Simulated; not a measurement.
ZnAg2SnS4 (I-42m) from a database of computed structures, relaxed with r2SCAN. It is tetragonal, I-42m (No. 121); conventional cell a = 5.484 Å, c = 12.188 Å, 22.91 Å³ an atom. Zn is surrounded by 4 S at 2.35 Å; Ag is surrounded by 4 S at 2.55 Å; Sn is surrounded by 4 S at 2.43 Å; S is surrounded by 1 Zn at 2.35 Å and 1 Sn at 2.43 Å and 2 Ag at 2.55 Å.

```
Zn Ag Sn S
1.0
    -2.74223    2.74223    6.09389
     2.74223   -2.74223    6.09389
     2.74223    2.74223   -6.09389
Zn Ag Sn S
1 2 1 4
Direct
  0.00000 0.00000 0.00000
  0.75000 0.25000 0.50000
  0.25000 0.75000 0.50000
  0.50000 0.50000 0.00000
  0.64120 0.12962 0.00000
  0.12962 0.64120 0.00000
  0.35880 0.35880 0.48842
  0.87038 0.87038 0.51158
```

4 runs of the program on this cell differ in the functional (and in the settings that go with it). Levels are in eV from each run's valence top; v1 is the last filled band, c1 the first empty one.

Run A, mean stress +0.6 GPa (compression positive):
```
point     v5     v3     v1    c1    c2    c3
    Γ  -2.41  -0.66   0.00  1.34  3.55  4.48
    X  -1.91  -1.09  -0.27  2.02  3.86  4.12
    P  -1.83  -1.61  -0.29  2.20  3.75  4.89
```

Run B, mean stress +1.8 GPa (compression positive):
```
point     v5     v3     v1    c1    c2    c3
    Γ  -2.20  -0.67   0.00  0.30  2.60  3.28
    X  -1.81  -1.00  -0.22  0.99  2.68  2.92
    P  -1.69  -1.49  -0.24  1.19  2.58  3.68
```

Run C, mean stress 0.0 GPa (compression positive):
```
point     v5     v3     v1    c1    c2    c3
    Γ  -2.23  -0.68   0.00  0.67  2.90  3.68
    X  -1.85  -1.03  -0.23  1.31  3.10  3.38
    P  -1.70  -1.52  -0.24  1.49  3.00  4.13
```

Run D, mean stress +0.4 GPa (compression positive):
```
point     v5     v3     v1    c1    c2    c3
    Γ  -2.45  -0.67   0.00  1.99  4.25  5.20
    X  -1.93  -1.11  -0.29  2.71  4.56  4.82
    P  -1.87  -1.64  -0.31  2.89  4.44  5.60
```

Problem. Match the runs to PBE, r2SCAN, HSE06, PBE0.

Solution. A is HSE06, B is PBE, C is r2SCAN, D is PBE0. In order of the gap: PBE 0.30, r2SCAN 0.67, HSE06 1.34, PBE0 1.99 eV. The stress vanishes for r2SCAN, which relaxed the cell.

Spin-unpolarised throughout; all numbers are computed.

The runs are scalar-relativistic, without spin-orbit coupling.

The stress of a hybrid is loosely converged in these runs.

Wall-clock times with 8 atoms in the input: PBE band structure, 21 s; r2SCAN single point, 22 s; PBE relaxation, 27 s; r2SCAN relaxation, 70 s; HSE06 single point, 3.7 min; PBE0 single point, 4 min. They ran on 4 threads of Arm Neoverse V1. Launch command: `dft run input.yaml --threads 4 --pin off --max-ram 5529MiB --backend cpu --events-out ev --progress --plain --runs-dir out`. Each time covers all that its run computed. The hosts were shared with other jobs. The program was a development build.
